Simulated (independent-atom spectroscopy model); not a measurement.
Simulated for a thin specimen: atoms × partial cross section (first Born approximation, Dirac-Hartree-Slater continuum), single scattering, no white lines or giant resonances. Listed are K, p, d and f edges from 35 to 3200 eV; where a pair is split by more than 0.35 of the window only the lower edge is given, and overlap of windows is ignored. Conditions: 300 keV beam, collection semi-angle 50 mrad, window 50 eV.

Q: Every element of the compound shows at least one peak. Which elements are present, and in what ratio?

```
edge (eV)  relative intensity
       69               100.0
      182                11.1
      295                95.3
      532                 2.4
     1550                0.52
```

In this model the signal per atom, relative to the largest, is 1.00 for the peak at 69, 0.318 for the peak at 295, 0.0244 for the peak at 532.

A: K₃BrO. Assignments: 69 Br M4,5, 182 Br M2,3, 295 K L2,3, 532 O K, 1550 Br L3. Intensity over signal per atom gives Br 100.0/1.00 ≈ 100, K 95.3/0.318 ≈ 300, O 2.4/0.0244 ≈ 100, in the ratio 1 : 3 : 1.
